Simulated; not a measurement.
Notes on AlPO₄

```xyz
12
Lattice="2.5228 3.6519 0.0000 2.5228 -3.6519 0.0000 0.0000 0.0000 -5.7594" Properties=species:S:1:pos:R:3 pbc="T T T"
Al    0.0000    0.0000    0.0000
Al    0.0000    0.0000   -2.8797
P     2.5228   -1.0927   -4.3196
P     2.5228    1.0927   -1.4399
O     1.2563   -0.1505   -4.3196
O     3.7892    0.1505   -1.4399
O     1.2563    0.1505   -1.4399
O     3.7892   -0.1505   -4.3196
O     2.5228    1.8399   -0.1785
O     2.5228   -1.8399   -3.0583
O     2.5228   -1.8399   -5.5809
O     2.5228    1.8399   -2.7012
```

Level: PBE, no spin polarisation; 420 eV; 6×6×5 Γ-centred mesh; fermi-dirac occupations (width 0.1 eV); the program, fixed geometry.

(1) Is the cell too large or too small?

(2) Where is the largest force?

(3) What is the formation energy?

(4) What is the character of the valence top and the conduction bottom?

(5) Is there a gap, and of what kind?

Origin: a database entry at a rescaled volume. Caveats: forces this large suggest misplaced atoms in the database entry; atoms or cell far from equilibrium.

Results:

(1) The pressure is 23.6 GPa (compression positive), so with the atoms held at these fractions the cell would first expand; the forces are large, so a full relaxation may end otherwise. The principal stresses 17.4, 23.4, 30.0 GPa differ, so its shape would change too.

(2) The largest is on P4 (and as large on other atoms): 2.88 eV/Å, components (0.00, -2.88, 0.00). It makes 121° with the line to a nearest neighbour, O9 at 1.47 Å.

(3) -2.45 eV an atom against the elements' usual phases (free molecules for gases, crystals otherwise, with no correction for O₂ or N₂), so it is bound against them; other compounds may still compete. Relaxing would lower it.

(4) Within 0.7 eV of the edges, the states project mainly on O p (97 %) below the gap and on Al s (30 %), O s (30 %) and P p (14 %) above it.

(5) The gap is 6.13 eV, indirect (the least direct gap found is 6.25 eV).

Run time: the run behind this (12 atoms in its input) needed 1.8 min of wall time on one thread (processor not recorded). The program was a development build.
